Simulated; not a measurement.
## Calculated gradients around a point defect for Li2Se with Te replacing Se

Defect: Te replacing Se, neutral cell, 24 atoms; a supercell of Li2Se (antifluorite type, Fm-3m) built from a computed structure from the Materials Project (it need not be an observed phase), with all atoms left at the host's positions.

Space group Fm-3m (No. 225); a = 11.9042 Å.

| site | Wyckoff | site symmetry | x | y | z |
| --- | --- | --- | --- | --- | --- |
| Li1 | 32f | .3m | 0.3750 | 0.3750 | 0.3750 |
| Li4 | 32f | .3m | 0.8750 | 0.6250 | 0.6250 |
| Te | 4a | m-3m | 0.0000 | 0.0000 | 0.0000 |
| Se18 | 24d | m.mm | 0.2500 | 0.2500 | 0.0000 |
| Se24 | 4b | m-3m | 0.5000 | 0.5000 | 0.5000 |

One atom of each set is listed; the run and its k-mesh use a cell of 24 atoms with edges of 8.42, 8.42, 8.42 Å.

Method: Kohn–Sham DFT, PBE, plane waves and PAW, scalar-relativistic, 420 eV cutoff, Γ-centred 3×3×3 k-points, Fermi–Dirac smearing 0.01 eV.

V_zz is the principal component of the electric field gradient with the largest magnitude, η = (V_xx − V_yy)/V_zz and C_Q = eQV_zz/h.

Moments used: Q(7Li) = -40.10 mb. A dash for C_Q marks nuclei without such a moment.

Q: What gradients do the nuclei at and around the defect feel?

A: The run is not spin-polarised.

```
site  atoms alike  distance (Å)  V_zz (10²¹ V/m²)     η  C_Q (MHz)
  Te            1          0.00              0.00     –          –
 Li4            8          2.58             0.013  0.00     -0.013
Se18            6          4.21             -0.14  0.95          –
 Li1            8          4.94            <0.005     –         ≈0
Se24            1          5.95              0.00     –          –
```

In the pure host every site is cubic and has no gradient, so all of these come from the defect and its images; values under about 0.05 can also be numerical noise.

The impurity has 8 Li at 2.58 Å.

The defect repeats with the cell of 24 atoms, so it feels its images. Se18, Li1 and Se24 lie about as near to a second image as to the first, so V_zz and η there (zeros too) aren't those beside a lone defect. The neighbours have not yet relaxed around the defect (largest force 0.51 eV/Å), and relaxing can change the values around it severalfold. Where η is near 1 the sign of V_zz means little.

Run time: the run behind this (24 atoms in its input) took 42 s (wall time) on one thread of Arm Neoverse N1, with a peak memory of 0.83 GiB. Launch command: `dft run input.yaml --threads 1 --pin off --max-ram 3072MiB --backend cpu --events-out ev --progress --plain --runs-dir out`. The machine was shared, and the program was a development build.
